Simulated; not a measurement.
SF6 on the (100) surface of ZnS, space group P6_3mc (No. 186) (top face towards +c; held atoms: 1, 2, 3, 4, 5, 6, 7, 8), one molecule per 47.3 Å². Starting structure (flat, lowest atom F over a hollow Zn-S site; the molecule's atoms stand last):

```xyz
23
Lattice="7.5879 0.0000 0.0000 0.0000 6.2355 0.0000 0.0000 0.0000 25.5409" Properties=species:S:1:pos:R:3 pbc="T T T"
Zn    3.7939    6.2005    8.0000
Zn    0.0000    6.2005    8.0000
S     3.7939    3.8698    8.0000
S     0.0000    3.8698    8.0000
Zn    5.6909    3.0827    9.0952
Zn    1.8970    3.0827    9.0952
S     5.6909    0.7521    9.0952
S     1.8970    0.7521    9.0952
Zn    5.6909    6.1703   11.3829
Zn    1.8970    6.1703   11.3829
S     5.6909    3.8158   11.3624
S     1.8970    3.8158   11.3624
Zn    0.0000    2.7074   11.9237
Zn    3.7939    2.7074   11.9237
S     0.0000    0.5785   12.5167
S     3.7939    0.5785   12.5167
S     1.8970    1.6429   15.1467
F     1.7647    0.0685   15.1467
F     2.0293    3.2173   15.1467
F     3.4714    1.5106   15.1467
F     0.3226    1.7752   15.1467
F     1.8970    1.6429   16.7267
F     1.8970    1.6429   13.5667
```

All numbers below come from DFT PBE+D3(BJ), scalar-relativistic, plane waves, PAW. Cutoff 420 eV; k points 2×3×1 on the computed 23-atom cell (Γ-centred); Gaussian smearing, width 0.05 eV; no spin polarisation. The cell repeats along c with a dipole correction in the vacuum.

E_ads is per molecule, from the clean relaxed slab and the free relaxed molecule; negative means bound; no zero-point or thermal terms, forces under 0.04 eV/Å, and the free molecule is spin-polarised where open-shell. Heights count from the highest slab atom.

Question: What does it relax to?

Answer: E_ads = -0.22 eV; the molecule stays whole. Final structure after 18 steps:

```
CELL_PARAMETERS angstrom
7.58789 0.00000 0.00000
0.00000 6.23549 0.00000
0.00000 0.00000 25.54087
ATOMIC_POSITIONS crystal
Zn 0.50000 0.99439 0.31322
Zn 0.00000 0.99439 0.31322
S 0.50000 0.62061 0.31322
S 0.00000 0.62061 0.31322
Zn 0.75000 0.49439 0.35610
Zn 0.25000 0.49439 0.35610
S 0.75000 0.12061 0.35610
S 0.25000 0.12061 0.35610
Zn 0.75012 0.98943 0.44579
Zn 0.25006 0.98957 0.44588
S 0.75007 0.61227 0.44502
S 0.25004 0.61259 0.44435
Zn 0.00041 0.43479 0.46696
Zn 0.49968 0.43485 0.46694
S 0.00002 0.09332 0.49020
S 0.50016 0.09335 0.49015
S 0.25282 0.44705 0.63077
F 0.25612 0.20727 0.60961
F 0.24949 0.68814 0.65166
F 0.46296 0.45374 0.62944
F 0.04267 0.44187 0.63161
F 0.25798 0.36136 0.68951
F 0.24774 0.53446 0.57171
```

Each end is the local minimum that its start leads to.

Wall times, where recorded: PBE+D3(BJ) single point (3 runs, 7 to 23 atoms), 2.7 to 13 s each; PBE+D3(BJ) cell relaxation (4 atoms), 30 s; PBE+D3(BJ) relaxation (4 runs, 16 to 23 atoms), 79 s to 6.9 min each. They ran on 4 threads of Intel Xeon 6975P-C (Granite Rapids) or Intel Xeon at 2.7 GHz. Launch command: `dft run input.yaml --threads 4 --pin off --max-ram 10240MiB --backend cpu --events-out ev --progress --plain --runs-dir out`. This isn't a like-for-like benchmark. The hosts were shared, and the program was a development build.
